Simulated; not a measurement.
**BW: the effect of functional**

The system is BW.

```
CELL_PARAMETERS angstrom
1.55954 -4.18380 0.00000
1.55954 4.18380 0.00000
0.00000 0.00000 3.05330
ATOMIC_POSITIONS crystal
W 0.14461 0.85539 0.25000
W 0.85539 0.14461 0.75000
B 0.43898 0.56102 0.25000
B 0.56102 0.43898 0.75000
```

The cell comes from a database or a generator and needn't be the stable form of this composition.

The cell isn't the ideal one: volume scaled by 0.96.

Alike in all runs:

```yaml
Program: an electronic-structure code
Task: single point
Potentials_or_basis: built-in PAW
k_mesh: 9 × 9 × 9
Occupations: fermi-dirac, width 0.05 eV
Spin: no spin polarisation
```

```csv
functional,cutoff,pressure (GPa),largest force (eV/Å)
LDA,420 eV (not typed: the program's choice for these potentials),?,?
PBEsol,420 eV (not typed: the program's choice for these potentials),11.5,0.14
r2SCAN,500 eV (not typed: the program's choice for these potentials),14.8,0.12
```

Question: What does the run with functional LDA give?

Answer: Pressure 4.9 GPa; largest force 0.10 eV/Å.

Caveats: the PAW data sets come from PBE, with cores solved anew for the run's functional, which leaves a small shift of forces and pressure.

Wall time of the runs with 4 atoms in the input: PBEsol single point, 6.3 s; LDA single point, 6.7 s; r2SCAN single point, 11 s. They ran on one thread of Intel Xeon at 2.3 GHz. Each time covers all that its run computed. The hosts were shared with other jobs. The program was a development build.
